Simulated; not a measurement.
ZnCu2GeS4 (Pmn2_1) from a database structure, relaxed with r2SCAN. Space group Pmn2_1 (No. 31), orthorhombic; a = 7.414 Å, b = 6.481 Å, c = 6.170 Å in the conventional setting, 18.53 Å³ an atom. Around Zn lie 4 S at 2.32–2.36 Å; around Cu lie 4 S at 2.28–2.30 Å; around Ge lie 4 S at 2.24–2.25 Å; around S lie 1 Ge at 2.25 Å and 2 Cu at 2.28 Å and 1 Zn at 2.32 Å; around S lie 1 Ge at 2.24 Å and 2 Cu at 2.29 Å and 1 Zn at 2.34 Å; around S lie 1 Ge at 2.25 Å and 2 Cu at 2.28–2.30 Å and 1 Zn at 2.36 Å.

```
Zn Cu Ge S
1.0
     7.41428    0.00000    0.00000
     0.00000    6.48135    0.00000
     0.00000    0.00000    6.17019
Zn Cu Ge S
2 4 2 8
Direct
  0.50000 0.15633 0.99957
  0.00000 0.84367 0.49957
  0.74915 0.33000 0.50723
  0.25085 0.33000 0.50723
  0.75085 0.67000 0.00723
  0.24915 0.67000 0.00723
  0.50000 0.83282 0.49960
  0.00000 0.16718 0.99960
  0.50000 0.82193 0.86431
  0.00000 0.17807 0.36431
  0.50000 0.15902 0.37946
  0.00000 0.84098 0.87946
  0.75595 0.33789 0.87580
  0.24405 0.33789 0.87580
  0.74405 0.66211 0.37580
  0.25595 0.66211 0.37580
```

The questions ask for values computed with a PAW code on this geometry. Calculated for a static, non-magnetic cell.

**Question.** What gap does r2SCAN give, and where are the band edges?

**Answer.** r2SCAN gives a direct gap of 0.91 eV at Γ.

**Question.** Estimate the gap with PBE on 4×4×4.

**Answer.** With PBE the gap is 0.58 eV and direct, at Γ. The gap differs by -0.33 eV from r2SCAN's.

**Question.** How does the gap change from r2SCAN to PBE+SOC (4×4×4)?

**Answer.** The PBE+SOC gap is direct at Γ: 0.58 eV. Spin-orbit coupling itself accounts for 0.00 eV. The gap differs by -0.33 eV from r2SCAN's.

Only the levels marked +SOC include spin-orbit coupling.

Set aside, since their points miss a band edge that the other levels read or their mesh is too coarse: HSE06, PBE0.

Run times: 5 timed runs behind this (inputs of 16 atoms) took 19 to 62 s of wall time each (median 22 s), on one NVIDIA H100 GPU, with 2 threads of AMD EPYC 7R13 (Zen 3). Of these: PBE relaxation, 19 s; r2SCAN single point, 22 s; PBE band structure, 28 s; r2SCAN relaxation, 62 s. The times give a sense of scale, and aren't a controlled comparison. The hosts were shared with other jobs. The program was a development build.
